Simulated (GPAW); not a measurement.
# TaSe2 (P-3m1) in GPAW: convergence with k mesh

Aim: find how far k mesh must go before the results for TaSe2 settle, at PBE. This setting moves, with any that are tied to it; all else stays.

Program: GPAW 26.7.0. These are calculated values, not measurements. Logs are shortened: lines on timing, memory, paths and dates and some standing lists are left out, and cuts for length are marked. The log counts tension as positive stress, the text compression.

### Step 1. The structure

It takes space group P-3m1 (No. 164, trigonal). The conventional cell has a = 3.510 Å, b = 3.510 Å, c = 6.600 Å, α = 90.00°, β = 90.00°, γ = 120.00°. Ta (site symmetry -3m) is surrounded by 6 Se at 2.60 Å. Around Se (site symmetry 3m) lie 3 Ta at 2.60 Å.

The cell is a database's computed one.

### Step 2. With k mesh 2 × 2 × 1

run.py

```python
from ase.dft.bandgap import bandgap
from ase.io import read, write
from ase.units import GPa
from gpaw import GPAW, PW

atoms = read('TaSe2.xyz')

calc = GPAW(mode=PW(600),
            xc='PBE',
            kpts={'size': (2, 2, 1), 'gamma': True},
            occupations={'name': 'fermi-dirac', 'width': 0.05},
            setups={'Ta': '5'},
            nbands=-13,
            convergence={'density': 1e-05, 'energy': 1e-05},
            maxiter=100,
            txt='gpaw.txt')
atoms.calc = calc
energy = atoms.get_potential_energy()
forces = atoms.get_forces()
stress = atoms.get_stress()
calc.write('gs.gpw')
write('result.traj', atoms)
print(f'Energy: {energy:.6f} eV')
print('Forces (eV/A):')
print(forces.round(4))
print('Stress (GPa):', (stress / GPa).round(3))
print('Fermi level:', round(calc.get_fermi_level(), 4), 'eV')
print(f'Gap: {bandgap(calc)[0]:.4f} eV, direct: {bandgap(calc, direct=True)[0]:.4f} eV')
```

TaSe2.xyz

```xyz
3
Lattice="3.5098476785 0.0000000000 0.0000000000 -1.7549238393 3.0396172530 0.0000000000 0.0000000000 0.0000000000 6.5995988500" Properties=species:S:1:pos:R:3 pbc="T T T"
Ta     0.0000000000      0.0000000000      0.0000000000
Se    -0.0000000002      2.0264115021      1.6275090555
Se     1.7549238394      1.0132057509      4.9720897945
```

Potentials or basis: GPAW PAW data sets (gpaw-data 1.2.1), other valence, pw.

Run with:

```
> OMP_NUM_THREADS=1 python run.py
```

gpaw.txt:

```text
__  _  _
 | _ |_)|_||  |
 |__||  | ||/\| - 26.7.0

Input parameters:
  mode=PW(ecut=600.0),
  convergence={'density': 1e-05, 'energy': 1e-05},
  kpts=MonkhorstPack(size=(2, 2, 1), gamma=True),
  maxiter=100,
  nbands=-13,
  occupations=Occupations(name='fermi-dirac', width=0.05),
  setups={'Ta': '5'},
  xc=XC(name='PBE')

Diagonalizing LCAO Hamiltonian
Converting LCAO to pw mode

            Se

         Se

       Ta

Atoms  # Å, Bohr magnetons
|   | symbol |         x |        y |        z |    initial magnetic moments |
|---|--------|-----------|----------|----------|-----------------------------|
| 0 |     Ta |  0.000000 | 0.000000 | 0.000000 | ( 0.0000,  0.0000,  0.0000) |
| 1 |     Se | -0.000000 | 2.026412 | 1.627509 | ( 0.0000,  0.0000,  0.0000) |
| 2 |     Se |  1.754924 | 1.013206 | 4.972090 | ( 0.0000,  0.0000,  0.0000) |

Unit cell  # Å
| periodic |         x |        y |        z |  lengths |     angles |
|----------|-----------|----------|----------|----------|------------|
|      yes |  3.509848 | 0.000000 | 0.000000 | 3.509848 |  90.000000 |
|      yes | -1.754924 | 3.039617 | 0.000000 | 3.509848 |  90.000000 |
|      yes |  0.000000 | 0.000000 | 6.599599 | 6.599599 | 120.000000 |

Number of symmetries: 12
Symmetry operations  # r_c * U_cc + t_c -> r_c
|    | kind |            matrix            |
|----|------|------------------------------|
|  0 |  σ   |  1, 1, 0,  0,-1, 0,  0, 0, 1 |
|  1 |  S6  |  1, 1, 0, -1, 0, 0,  0, 0,-1 |
|  2 |  E   |  1, 0, 0,  0, 1, 0,  0, 0, 1 |
|  3 |  C2  |  1, 0, 0, -1,-1, 0,  0, 0,-1 |
|  4 |  C2  |  0, 1, 0,  1, 0, 0,  0, 0,-1 |
|  5 |  C3  |  0, 1, 0, -1,-1, 0,  0, 0, 1 |
|  6 |  S6  |  0,-1, 0,  1, 1, 0,  0, 0,-1 |
|  7 |  σ   |  0,-1, 0, -1, 0, 0,  0, 0, 1 |
|  8 |  σ   | -1, 0, 0,  1, 1, 0,  0, 0, 1 |
|  9 |  i   | -1, 0, 0,  0,-1, 0,  0, 0,-1 |
| 10 |  C3  | -1,-1, 0,  1, 0, 0,  0, 0, 1 |
| 11 |  C2  | -1,-1, 0,  0, 1, 0,  0, 0,-1 |

BZ-sampling:
  Number of BZ points: 4
  Number of IBZ points: 2

  Monkhorst-Pack size: [2, 2, 1]
  Monkhorst-Pack shift: [0.25, 0.25, 0.0]
[... 98 lines left out ...]

occupation numbers:
  Fermi-Dirac:
    width: 0.0500  # eV

poisson solver:
  ecut: 4800.0  # eV

xc functional:
  name: PBE with 2 nearest neighbor stencil

convergence criteria:
- Maximum integral of absolute [dens]ity change: 1e-05 electrons / valence electron
- Maximum [total energy] change in last 3 cyles: 1e-05 eV / valence electron
- Maximum integral of absolute [eigenst]ate change: 4e-08 eV^2 / valence electron
maximum number of iterations: 100

SCF iterations
|iter     | |      energy | eigst |  dens |
|---------|-|-------------|-------|-------|
|iter:   1| |  -17.931863 | -0.12 |       |
|iter:   2| |  -17.855475 | -2.11 | -0.99 |
|iter:   3| |  -17.603449 | -1.82 | -1.02 |
|iter:   4| |  -17.601056 | -2.75 | -1.50 |
|iter:   5| |  -17.614800 | -2.99 | -1.58 |
|iter:   6| |  -17.592889 | -3.43 | -1.65 |
|iter:   7| |  -17.591432 | -4.48 | -2.41 |
|iter:   8| |  -17.591932 | -5.36 | -2.71 |
|iter:   9| |  -17.591869 | -6.65 | -3.56 |
|iter:  10| |  -17.591895c| -7.81c| -3.90 |
|iter:  11| |  -17.591898c| -8.09c| -4.68 |
|iter:  12| |  -17.591900c| -8.76c| -5.14c|

Converged in 12 steps
Energy contributions relative to reference atoms: (reference = -556379.505661)

Energy contributions:
  Kinetic:          22.338739
  Coulomb:         -22.210073
  Zero:              0.238226
  External:          0.000000
  Xc:              -17.934098
  Entropy:          -0.049386
  Spinorbit:         0.000000
  ----------------------------
  Free energy:     -17.616593
  Extrapolated:    -17.591900

dipole moment: (-5.078125, -8.795570, -19.096889)  # |e|*Ang

Fermi level: 6.581
Eigenvalues  # (at kpt = [0.000, 0.000, 0.000])
| band index |      eig [eV] | occ [0-2] |
|------------|---------------|-----------|
|          0 |        -7.924 |     2.000 |
|          1 |        -6.593 |     2.000 |
|          2 |         0.427 |     2.000 |
|          3 |         3.451 |     2.000 |
|          4 |         3.451 |     2.000 |
|          5 |         5.514 |     2.000 |
|          6 |         6.602 |     0.796 |
|          7 |         6.602 |     0.796 |
|          8 |         6.661 |     0.338 |
|          9 |         6.783 |     0.035 |
|         10 |         6.783 |     0.035 |
|         11 |        10.594 |     0.000 |
|         12 |        10.594 |     0.000 |
|         13 |        10.993 |     0.000 |
|        ... |               |           |
|         20 |        19.941 |     0.000 |

No gap
No difference between direct/indirect transitions

Forces  # eV/Ang
|        x |        y |        z |
|----------|----------|----------|
|  0.00000 | -0.00000 |  0.00000 |  # Ta   0
| -0.00000 |  0.00000 |  1.14466 |  # Se   1
|  0.00000 |  0.00000 | -1.14466 |  # Se   2

Stress tensor  # eV/Ang^3
|         x |         y |         z |
|-----------|-----------|-----------|
| -0.024600 | -0.000000 |  0.000000 |
| -0.000000 | -0.024600 |  0.000000 |
|  0.000000 | -0.000000 | -0.057174 |

# Writing to gs.gpw (mode='')
```

stdout:

```text
Energy: -17.591900 eV
Forces (eV/A):
[[ 0.     -0.      0.    ]
 [-0.      0.      1.1447]
 [ 0.      0.     -1.1447]]
Stress (GPa): [-3.941 -3.941 -9.16   0.     0.    -0.   ]
Fermi level: 6.5814 eV
Gap: 0.0000 eV, direct: 0.0000 eV
```

Wall time 4.5 s (1 thread of Arm Neoverse V1, shared host); peak memory 0.15 GiB.

Results:

- Free energy: -17.6166 eV
- Pressure: 5.7 GPa
- Largest force: 1.145 eV/Å
- Band gap on the k mesh: none (metal or under the smearing width)

### Step 3. With k mesh 3 × 3 × 2

run.py: that of step 2 with these lines changed.

```diff
@@ -9,3 +9,3 @@
             xc='PBE',
-            kpts={'size': (2, 2, 1), 'gamma': True},
+            kpts={'size': (3, 3, 2), 'gamma': True},
             occupations={'name': 'fermi-dirac', 'width': 0.05},
```

TaSe2.xyz is that of step 2.

Potentials or basis: GPAW PAW data sets (gpaw-data 1.2.1), other valence, pw.

Run with:

```
> OMP_NUM_THREADS=1 python run.py
```

It took 7.2 s on 1 thread of Arm Neoverse V1, shared host; peak memory 0.15 GiB.

Results:

| Property | Result |
| --- | --- |
| Free energy | -18.9285 eV |
| Pressure | 1.9 GPa |
| Largest force | 0.583 eV/Å |
| Band gap on the k mesh | none (metal or under the smearing width) |

### Step 4. With k mesh 4 × 4 × 2

run.py: that of step 3 with these lines changed.

```diff
@@ -9,3 +9,3 @@
             xc='PBE',
-            kpts={'size': (3, 3, 2), 'gamma': True},
+            kpts={'size': (4, 4, 2), 'gamma': True},
             occupations={'name': 'fermi-dirac', 'width': 0.05},
```

TaSe2.xyz is that of step 3.

Run with:

```
> OMP_NUM_THREADS=1 python run.py
```

It took 8.8 s on 1 thread of Arm Neoverse V1, shared host; peak memory 0.15 GiB.

What came out:

| Property | Result |
| --- | --- |
| Free energy | -19.0103 eV |
| Pressure | 2.3 GPa |
| Largest force | 0.497 eV/Å |
| Band gap on the k mesh | none (metal or under the smearing width) |

### Step 5. With k mesh 5 × 5 × 2

run.py: that of step 4 with these lines changed.

```diff
@@ -9,3 +9,3 @@
             xc='PBE',
-            kpts={'size': (4, 4, 2), 'gamma': True},
+            kpts={'size': (5, 5, 2), 'gamma': True},
             occupations={'name': 'fermi-dirac', 'width': 0.05},
```

TaSe2.xyz is that of step 4.

Run with:

```
> OMP_NUM_THREADS=1 python run.py
```

It took 10 s on 1 thread of Arm Neoverse V1, shared host; peak memory 0.16 GiB.

The run converged. Its results:

- Free energy: -18.9940 eV
- Pressure: 2.7 GPa
- Largest force: 0.427 eV/Å
- Band gap on the k mesh: none (metal or under the smearing width)

### Step 6. With k mesh 6 × 6 × 3

run.py: that of step 5 with these lines changed.

```diff
@@ -9,3 +9,3 @@
             xc='PBE',
-            kpts={'size': (5, 5, 2), 'gamma': True},
+            kpts={'size': (6, 6, 3), 'gamma': True},
             occupations={'name': 'fermi-dirac', 'width': 0.05},
```

TaSe2.xyz is that of step 5.

Potentials or basis: GPAW PAW data sets (gpaw-data 1.2.1), other valence, pw.

Run with:

```
> OMP_NUM_THREADS=1 python run.py
```

It took 15 s on 1 thread of Arm Neoverse V1, shared host; peak memory 0.16 GiB.

The run converged. Its results:

| Quantity | Value |
| --- | --- |
| Free energy | -18.9747 eV |
| Pressure | 2.5 GPa |
| Largest force | 0.451 eV/Å |
| Band gap on the k mesh | none (metal or under the smearing width) |

### Step 7. With k mesh 7 × 7 × 3

run.py: that of step 6 with these lines changed.

```diff
@@ -9,3 +9,3 @@
             xc='PBE',
-            kpts={'size': (6, 6, 3), 'gamma': True},
+            kpts={'size': (7, 7, 3), 'gamma': True},
             occupations={'name': 'fermi-dirac', 'width': 0.05},
```

TaSe2.xyz is that of step 6.

Run with:

```
> OMP_NUM_THREADS=1 python run.py
```

Run time: 17 s. Hardware: 1 thread of Arm Neoverse V1, shared host; peak memory 0.17 GiB.

The run converged. Its results:

| Item | Value |
| --- | --- |
| Free energy | -18.9762 eV |
| Pressure | 2.4 GPa |
| Largest force | 0.512 eV/Å |
| Band gap on the k mesh | none (metal or under the smearing width) |

### Step 8. With k mesh 8 × 8 × 4

run.py: that of step 7 with these lines changed.

```diff
@@ -9,3 +9,3 @@
             xc='PBE',
-            kpts={'size': (7, 7, 3), 'gamma': True},
+            kpts={'size': (8, 8, 4), 'gamma': True},
             occupations={'name': 'fermi-dirac', 'width': 0.05},
```

TaSe2.xyz is that of step 7.

Run with:

```
> OMP_NUM_THREADS=1 python run.py
```

Run time: 28 s. Hardware: 1 thread of Arm Neoverse V1, shared host; peak memory 0.19 GiB.

It converged, with:

```
Free energy            : -18.9819 eV
Pressure               : 2.4 GPa
Largest force          : 0.503 eV/Å
Band gap on the k mesh : none (metal or under the smearing width)
```

### Step 9. With k mesh 10 × 10 × 5

run.py: that of step 8 with these lines changed.

```diff
@@ -9,3 +9,3 @@
             xc='PBE',
-            kpts={'size': (8, 8, 4), 'gamma': True},
+            kpts={'size': (10, 10, 5), 'gamma': True},
             occupations={'name': 'fermi-dirac', 'width': 0.05},
```

TaSe2.xyz is that of step 8.

Potentials or basis: GPAW PAW data sets (gpaw-data 1.2.1), other valence, pw.

Run with:

```
> OMP_NUM_THREADS=1 python run.py
```

It took 45 s on 1 thread of Arm Neoverse V1, shared host; peak memory 0.22 GiB.

The run converged. Its results:

```yaml
Free_energy: -18.9997 eV
Pressure: 2.4 GPa
Largest_force: 0.475 eV/Å
Band_gap_on_the_k_mesh: none (metal or under the smearing width)
```

### Step 10. With k mesh 12 × 12 × 6

run.py: that of step 9 with these lines changed.

```diff
@@ -9,3 +9,3 @@
             xc='PBE',
-            kpts={'size': (10, 10, 5), 'gamma': True},
+            kpts={'size': (12, 12, 6), 'gamma': True},
             occupations={'name': 'fermi-dirac', 'width': 0.05},
```

TaSe2.xyz is that of step 9.

Run with:

```
> OMP_NUM_THREADS=1 python run.py
```

It took 75 s on 1 thread of Arm Neoverse V1, shared host; peak memory 0.28 GiB.

Results (log left out):

| Quantity | Value |
| --- | --- |
| Free energy | -19.0034 eV |
| Pressure | 2.4 GPa |
| Largest force | 0.466 eV/Å |
| Band gap on the k mesh | none (metal or under the smearing width) |

### Step 11. Result

| k mesh | energy less the tightest run, at zero smearing (meV/atom) | pressure (GPa) | largest force (eV/Å) | SCF cycles | CPU time (s) | peak memory (GiB) |
| --- | --- | --- | --- | --- | --- | --- |
| 2 × 2 × 1 | 468.30 | 5.68 | 1.145 | 12 | 4.5 | 0.15 |
| 3 × 3 × 2 | 24.67 | 1.94 | 0.583 | 11 | 7.2 | 0.15 |
| 4 × 4 × 2 | -2.90 | 2.30 | 0.497 | 11 | 8.8 | 0.15 |
| 5 × 5 × 2 | 2.41 | 2.70 | 0.427 | 11 | 10 | 0.16 |
| 6 × 6 × 3 | 10.71 | 2.54 | 0.451 | 11 | 15 | 0.16 |
| 7 × 7 × 3 | 10.11 | 2.35 | 0.512 | 11 | 17 | 0.17 |
| 8 × 8 × 4 | 8.60 | 2.36 | 0.503 | 11 | 28 | 0.19 |
| 10 × 10 × 5 | 1.30 | 2.38 | 0.475 | 11 | 45 | 0.22 |
| 12 × 12 × 6 | 0.00 | 2.36 | 0.466 | 11 | 75 | 0.28 |

Against the tightest run, the pressure stays within 0.1 GPa from 7 × 7 × 3 on. Not settled before the last step: the energy (to 1 meV/atom), the largest force (to 0.005 eV/Å). Meshes of other sizes hit other points, so gaps and Fermi surfaces needn't settle smoothly. The tightest run that finished is the yardstick and may itself not be fully converged.

Caveats: this functional lacks dispersion, which binds the layers, so the pressure and a relaxed spacing across them are unreliable.
